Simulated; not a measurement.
## BeSe: strain and displacement

```
CELL_PARAMETERS angstrom
0.00000 2.53500 2.53500
2.53500 0.00000 2.53500
2.53500 2.53500 0.00000
ATOMIC_POSITIONS crystal
Be 0.00000 0.00000 0.00000
Se 0.75000 0.75000 0.75000
```

Atoms are numbered in the order listed.

The cell is COD entry 9008837, as deposited and not checked against the literature; nothing was relaxed. It differs from other determinations.

The calculation used DFT, LDA, all-electron PAW with datasets made for the crystal, scalar-relativistic.

Numerical set-up: a Γ-centred 10×10×10 k mesh, Fermi–Dirac smearing of 0.02 eV, cutoff 220 eV (chosen by the program for this cell), no spin polarisation.

The unchanged cell is at 0.57 GPa.

Semilocal functionals give too small gaps.

x, y and z are the Cartesian axes of the cell as listed; fractional coordinates follow a strain, and an engineering shear is twice the off-diagonal strain component.

Vzz stands for the principal value of largest size of the field-gradient tensor, whatever its axis.

(1) One change gave: energy change +1 meV/atom; stress change (xx, yy, zz, yz, xz, xy) 0.04, 0.04, 0.04, 0.90, 0.90, 0.90 GPa, compression positive; change of the force on Be1 (0.056, 0.056, 0.056) eV/Å; Vzz in 10²¹ V/m²: Be1 0 → -0.04 (η = 0.00), Se2 0 → -0.99 (η = 0.00); gap on the k mesh 2.39 → 2.35 eV. Which change was it?
A. equal xy, yz and zx engineering shear strains of +1 %
B. equal xy, yz and zx engineering shear strains of +2 %
C. equal xy, yz and zx engineering shear strains of -1 %
D. equal xy, yz and zx engineering shear strains of -2 %

## Answers

(1) C. For equal xy, yz and zx engineering shear strains of -2 %: energy change +6 meV/atom; stress change (xx, yy, zz, yz, xz, xy) 0.15, 0.15, 0.15, 1.83, 1.83, 1.83 GPa, compression positive; change of the force on Be1 (0.120, 0.120, 0.120) eV/Å; Vzz in 10²¹ V/m²: Be1 0 → -0.08 (η = 0.00), Se2 0 → -2.01 (η = 0.00); gap on the k mesh 2.39 → 2.31 eV. For equal xy, yz and zx engineering shear strains of +1 %: energy change +1 meV/atom; stress change (xx, yy, zz, yz, xz, xy) 0.04, 0.04, 0.04, -0.86, -0.86, -0.86 GPa, compression positive; change of the force on Be1 (-0.049, -0.049, -0.049) eV/Å; Vzz in 10²¹ V/m²: Be1 0 → 0.04 (η = 0.00), Se2 0 → 0.97 (η = 0.00); gap on the k mesh 2.39 → 2.36 eV. For equal xy, yz and zx engineering shear strains of +2 %: energy change +5 meV/atom; stress change (xx, yy, zz, yz, xz, xy) 0.14, 0.14, 0.14, -1.69, -1.69, -1.69 GPa, compression positive; change of the force on Be1 (-0.090, -0.090, -0.090) eV/Å; Vzz in 10²¹ V/m²: Be1 0 → 0.08 (η = 0.00), Se2 0 → 1.93 (η = 0.00); gap on the k mesh 2.39 → 2.33 eV.

Run times: 5 timed runs behind this (inputs of 2 atoms) took 6.5 to 7 s of wall time each (median 6.5 s), on one thread of Arm Neoverse V2 or Intel Xeon Platinum 8488C (Sapphire Rapids). Launch command: `dft run input.yaml --threads 1 --pin off --max-ram 3072MiB --backend cpu --events-out ev --progress --plain --runs-dir out`. The hosts were shared with other jobs. The program was a development build.
